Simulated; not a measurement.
**LiPb: comparing deformations**

Theory: DFT r2SCAN, scalar-relativistic, plane waves, PAW. Cutoff 500 eV, Γ-centred 12×12×12 k-points, Gaussian smearing of 0.15 eV. Spin–orbit coupling is left out, which can shift energies with elements as heavy as these. No spin polarisation. Energies are free energies at this smearing, counted from the undisturbed cell; pressure is positive in compression.

The starting cell (as given, not relaxed at this level; it stands at 0.1 GPa, and it needn't be the usual structure):

```
Li Pb
1.0
     2.49350    1.43962    2.06267
    -2.49350    1.43962    2.06267
     0.00000   -2.87925    2.06267
Li Pb
1 1
Direct
  0.50000 0.50000 0.50000
  0.00000 0.00000 0.00000
```

The cell is strained by ε times a Voigt pattern (xx, yy, zz, yz, xz, xy; engineering shear) with fractional coordinates fixed. τ = (1/V0) dE/dε comes from the stress tensor. Of each scan, only the three points used here are listed.

| pattern | ε | τ (GPa) |
| --- | --- | --- |
| (1, 1, 0, 0, 0, 0) | -0.0250 | -5.12 |
| (1, 1, 0, 0, 0, 0) | 0.0000 | -0.54 |
| (1, 1, 0, 0, 0, 0) | 0.0250 | 3.31 |
| (0, 0, 1, 0, 0, 0) | -0.0250 | -1.42 |
| (0, 0, 1, 0, 0, 0) | 0.0000 | 0.23 |
| (0, 0, 1, 0, 0, 0) | 0.0250 | 1.47 |
| (1, 0, 0, 0, 0, 0) | -0.0250 | -1.65 |
| (1, 0, 0, 0, 0, 0) | 0.0000 | -0.27 |
| (1, 0, 0, 0, 0, 0) | 0.0250 | 1.03 |

Task: Which constants do the scans give, and which deformation costs least for the same size of strain tensor?

Result: The slope dτ/dε at zero (parabola through three points) is pᵀCp: (1, 1, 0, 0, 0, 0) gives C11 + C22 + 2 C12 = 169 GPa; (0, 0, 1, 0, 0, 0) gives C33 = 58 GPa; (1, 0, 0, 0, 0, 0) gives C11 = 54 GPa. The size of the strain tensor, ε:ε, is ε² times 2.0, 1.0, 1.0. Per unit of it the stiffnesses are 84, 58, 54 GPa, so (1, 0, 0, 0, 0, 0) is the softest of these: at ε:ε = (1 %)² the quadratic term costs 0.37 meV/atom against 0.58 for the stiffest.

In a metal these slopes depend on the k mesh and the smearing.

Run times: 43 of the runs behind this (r2SCAN single point; inputs of 2 atoms) took 11 to 39 s of wall time each (median 15 s), on one thread of Arm Neoverse V1 or Arm Neoverse V2. Launch command: `dft run input.yaml --threads 1 --pin off --max-ram 2560MiB --backend cpu --events-out ev --progress --plain --runs-dir out`. The hosts were shared with other jobs. The program was a development build.
